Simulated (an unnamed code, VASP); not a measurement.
This is a calculation of AlAu for VASP 6.6.1.

INCAR

```
PREC     = Accurate       # precision mode
ENCUT    = 600            # plane-wave cutoff, eV
EDIFF    = 1E-7           # SCF threshold, eV
ISMEAR   = -1             # smearing method
SIGMA    = 0.05           # smearing width, eV
LREAL    = F              # projectors in reciprocal space
LASPH    = T              # aspherical terms in the spheres
NELM     = 60             # most SCF steps
ALGO     = Fast           # electronic algorithm
ISIF     = 3              # what is computed and relaxed
LWAVE    = F              # write WAVECAR
LCHARG   = F              # write CHGCAR
GGA      = PS             # functional
IBRION   = 2              # ionic algorithm
NSW      = 60             # ionic steps
EDIFFG   = -0.01          # ionic threshold
```

Contents of KPOINTS:

```
regular mesh
0
Gamma
  8 8 8
```

Contents of POSCAR:

```
AlAu
1.0
    3.2239420000      0.0000000000      0.0000000000
    0.0000000000      3.2239420000      0.0000000000
    0.0000000000      0.0000000000      3.2239420000
Au Al
1 1
Direct
    0.5000000000      0.5000000000      0.5000000000
    0.0000000000      0.0000000000      0.0000000000
```

Potentials or basis: VASP PAW PBE potentials, release 64 (Au, Al).

Launch:

```console
$ cat potpaw_PBE.64/Au/POTCAR potpaw_PBE.64/Al/POTCAR > POTCAR
$ mpirun -np 1 vasp_std > vasp.out
```

Problem. Translate it to the unnamed code. Potentials there: unnamed-code PAW.

Solution. As run (the cutoff follows the program's own potentials):

input.yaml

```yaml
crystal:
  lattice:
    - [3.223942, 0.0, 0.0]
    - [0.0, 3.223942, 0.0]
    - [0.0, 0.0, 3.223942]
  atoms:
    - { symbol: Au, position: [0.5, 0.5, 0.5] }
    - { symbol: Al, position: [0.0, 0.0, 0.0] }
hamiltonian:
  xc: pbesol
  pseudopotentials: { kind: paw }
kpoints:
  mp_grid: { grid: [8, 8, 8] }
scf:
  occupations: { method: fermi_dirac, width: 0.05 }
output:
  forces: true
  stress: true
  eigenvalues: true
relax:
  f_tol: 0.01
  max_steps: 40
  cell: { stress_tol: 0.05 }
```

Potentials or basis: unnamed-code PAW.

Command:

```sh
$ dft run input.yaml --threads 2 --pin off --max-ram 5632MiB --backend cpu --events-out ev --progress --plain --runs-dir out
```

Both were run:

|  | VASP | unnamed code | unnamed code less VASP |
| --- | --- | --- | --- |
| gap on the k mesh at the Fermi level, each at its own relaxed structure (eV) | none | none | - |
| relaxed volume (Å³/atom) | 16.00 | 16.02 | +0.020 |
| relaxed cell length with the largest relative difference (Å) | 3.175 | 3.176 | +0.0013 |
| energy change over the relaxation (meV/atom) | -13 | -13 | +0.6 |

A gap of «none» marks a metal or a gap that the smearing closes. The two sets of potentials don't hold the same shells in valence.

Caveats: the PAW data sets were made with another functional, which shifts forces and pressure a little (VASP); the plane-wave basis is chosen anew once the cell has moved, so the energies of steps on either side of that aren't comparable (unnamed code); the PAW data sets come from PBE, with cores solved anew for the run's functional, which leaves a small shift of forces and pressure (unnamed code). The runs have no spin-orbit coupling, so splittings on Au are missing.

Cost of the runs:

- unnamed code: 5.1 s of wall time on 2 threads of an AMD EPYC 7R43 (Zen 3), started by `dft run input.yaml --threads 2 --pin off --max-ram 5632MiB --backend cpu --events-out ev --progress --plain --runs-dir out`.

Each run was timed once on a host shared with other jobs, which can slow it. The unnamed code's time covers its whole relaxation, of 5 steps. The unnamed code was a development build.
